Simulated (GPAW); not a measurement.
This GPAW 26.7.0 run on BaO2 needs a look.

The input run.py:

```python
import numpy as np
from ase.dft.bandgap import bandgap
from ase.io import read, write
from gpaw import GPAW, PW, setup_paths
from gpaw.response.bse import BSE

setup_paths.insert(0, '.')

atoms = read('BaO2.cif')

calc = GPAW(mode=PW(600),
            xc='PBEsol',
            kpts={'size': (5, 5, 5), 'gamma': True},
            occupations={'name': 'fermi-dirac', 'width': 0.001},
            nbands=21,
            convergence={'density': 1e-06},
            maxiter=100,
            txt='gpaw.txt')
atoms.calc = calc
energy = atoms.get_potential_energy()
calc.write('gs.gpw')
write('result.traj', atoms)
print(f'Energy: {energy:.6f} eV')
print('Fermi level:', round(calc.get_fermi_level(), 4), 'eV')
print(f'Gap: {bandgap(calc)[0]:.4f} eV, direct: {bandgap(calc, direct=True)[0]:.4f} eV')

dense = calc.fixed_density(kpts={'size': (5, 5, 5), 'gamma': True},
                           nbands=77, convergence={'bands': 71, 'eigenstates': 1e-7},
                           update_fermi_level=True, txt='dense.txt')
dense.write('dense.gpw', mode='all')
gap = bandgap(dense, direct=True)[0]
print(f'Direct gap on the dense mesh: {gap:.4f} eV')

bse = BSE('dense.gpw',
          ecut=50,
          valence_bands=range(8, 11),
          conduction_bands=range(11, 15),
          nbands=71,
          mode='TDHF',
          integrate_gamma='WS',
          direction=2,
          txt='bse.txt',
          eshift=1.8)
bse.get_dielectric_function(w_w=np.linspace(0, 13, 261), eta=0.1, filename='bse.csv', write_eig='eig.dat')
_, energies, weights = np.loadtxt('eig.dat', unpack=True)
bright = energies[weights > 1e-3 * weights.max()]
print(f'Lowest exciton {energies.min():.4f} eV, lowest bright one {bright.min():.4f} eV')
```

The input BaO2.cif:

```cif
data_BaO2
_cell_length_a 4.32590288
_cell_length_b 4.32590288
_cell_length_c 4.32590288
_cell_angle_alpha 127.86884085
_cell_angle_beta 127.86884085
_cell_angle_gamma 76.83759718
_space_group_name_H-M_alt 'P1'
_space_group_name_Hall 'P 1'
_space_group_IT_number 1
loop_
_space_group_symop_operation_xyz
'x,y,z'
loop_
_atom_site_label
_atom_site_type_symbol
_atom_site_symmetry_multiplicity
_atom_site_Wyckoff_symbol
_atom_site_fract_x
_atom_site_fract_y
_atom_site_fract_z
_atom_site_occupancy
Ba1 Ba 1 a 0.0000000000 0.0000000000 0.0000000000 1
O1 O 1 a 0.6093000000 0.6093000000 0.0000000000 1
O2 O 1 a 0.3907000000 0.3907000000 0.0000000000 1
```

Potentials or basis: PAW data sets generated in the run's folder for this functional, pw.

Run with:

```console
$ gpaw-setup -x -f PBEsol Ba O
$ OMP_NUM_THREADS=1 python run.py
```

gpaw.txt:

```text
__  _  _
 | _ |_)|_||  |
 |__||  | ||/\| - 26.7.0

Input parameters:
  mode=PW(ecut=600.0),
  convergence={'density': 1e-06},
  kpts=MonkhorstPack(size=(5, 5, 5), gamma=True),
  maxiter=100,
  nbands=21,
[... 226 lines left out ...]
|         16 |        15.006 |     0.000 |
|         17 |        15.006 |     0.000 |
|         18 |        16.258 |     0.000 |
|        ... |               |           |
|         20 |        26.837 |     0.000 |

Gap: 2.167 eV
Transition (v -> c):
  (s=0, k=7, n=10, [0.40, -0.40, 0.40]) -> (s=0, k=15, n=11, [0.40, 0.40, -0.40])
Direct/indirect transitions are different
Direct gap: 2.207 eV
Transition at: (s=0, k=15, n=10, [0.40, 0.40, -0.40])
# Writing to gs.gpw (mode='')
```

On the terminal:

```text
Energy: -18.604733 eV
Fermi level: 8.1608 eV
Gap: 2.1672 eV, direct: 2.2069 eV
Direct gap on the dense mesh: 2.2069 eV
AssertionError
```

Q: How did it end, and where is the flaw?

A: The input was rejected before any iteration. The input holds a flaw that was put in on purpose: kernel name that the code doesn't know.

Timing: the GPAW run behind this (3 atoms in its input) lasted 59 s of wall time on one thread of AMD EPYC 7B13 (Zen 3). The host was shared with other jobs.
